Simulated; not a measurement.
**Straining LiInPt**

These are results of DFT PBE, scalar-relativistic, plane waves, PAW, not measurements. Settings: 420 eV cutoff, 12×12×14 k-mesh, Gaussian smearing of 0.10 eV, no spin polarisation.

Starting point, cell and atoms relaxed:

```
CELL_PARAMETERS angstrom
4.43947 0.00000 0.00000
-2.21973 3.84469 0.00000
0.00000 0.00000 2.89312
ATOMIC_POSITIONS crystal
Li 0.00000 0.00000 0.00000
In 0.33333 0.66667 0.50000
Pt 0.66667 0.33333 0.00000
```

Deformation: shear that moves c along a by the strain times its height over the a-b plane, the cell held and the atoms relaxed, all within the symmetry that the strain leaves. Energies are extrapolated to zero smearing.

Spin–orbit coupling is left out, which can shift energies with elements as heavy as these.

Task: Give the structure at +6.0 %.

Result:
```
CELL_PARAMETERS angstrom
4.43947 0.00000 0.00000
-2.21973 3.84469 0.00000
0.17359 0.00000 2.89312
ATOMIC_POSITIONS crystal
Li 0.00034 0.00067 0.00000
In 0.33361 0.66721 0.50000
Pt 0.66606 0.33211 0.00000
```
Space group C2 (5), 4.8 meV/atom over the relaxed crystal.

Wall time of the runs with 3 atoms in the input, where recorded: PBE single point, 13 s; PBE relaxation (5 runs), 2.2 to 2.3 min each. They ran on one thread (processor not recorded). This isn't a like-for-like benchmark. The program was a development build.
